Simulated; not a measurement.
## Calculated ¹⁷O NMR of the central transition for AlClO

Cell: a COD entry whose atoms were relaxed with PBE, the cell held.

Space group Pmmn:1 (No. 59); a = 3.6100, b = 3.6200, c = 7.6700 Å.

```csv
site,Wyckoff,site symmetry,x,y,z
Al,2b,mm2,0.0000,0.5000,0.1099
Cl,2a,mm2,0.5000,0.5000,0.3162
O,2a,mm2,0.5000,0.5000,0.9474
```

One atom of each set is listed.

Level of theory: DFT, PBE, plane waves and PAW, scalar-relativistic, 420 eV cutoff, Γ-centred 5×5×3 k-points, Fermi–Dirac smearing 0.02 eV.

¹⁷O has I = 5/2 and Q = -25.58 mb (Pyykkö 2018); at 16.4 T its Larmor frequency is ν₀ = 94.7 MHz. Only the quadrupole interaction is simulated: positions count from each site's isotropic chemical shift, and J coupling is left out, as are shift anisotropy and dipolar coupling, which fast spinning averages.

Q: What does the ¹⁷O spectrum (fast magic-angle spinning) show for each site?

A: 

```tsv
site	first shell	C_Q (MHz)	η	P_Q (MHz)	δ_QIS (ppm)	breadth (kHz)
O	4 Al at 1.86–2.19 Å	2.63	0.92	2.97	-5.92	1.25
```

δ_QIS = −(ν_Q²/30ν₀²)[I(I+1) − 3/4](1 + η²/3) × 10⁶ ppm with ν_Q = 3|C_Q|/[2I(2I−1)]; it falls as 1/B₀² in ppm, and the breadth as 1/B₀ in kHz.

At this cell the PBE pressure is -7 GPa (principal stresses up to 16 GPa in size), so it isn't the equilibrium cell of PBE. The entry's cell may itself be off.

The run behind this (6 atoms in its input) took 7.3 s on one thread of Intel Xeon 6975P-C (Granite Rapids). Command: `dft run input.yaml --threads 1 --pin off --max-ram 2560MiB --backend cpu --events-out ev --progress --plain --runs-dir out`. The host was shared with other jobs. The program was a development build.
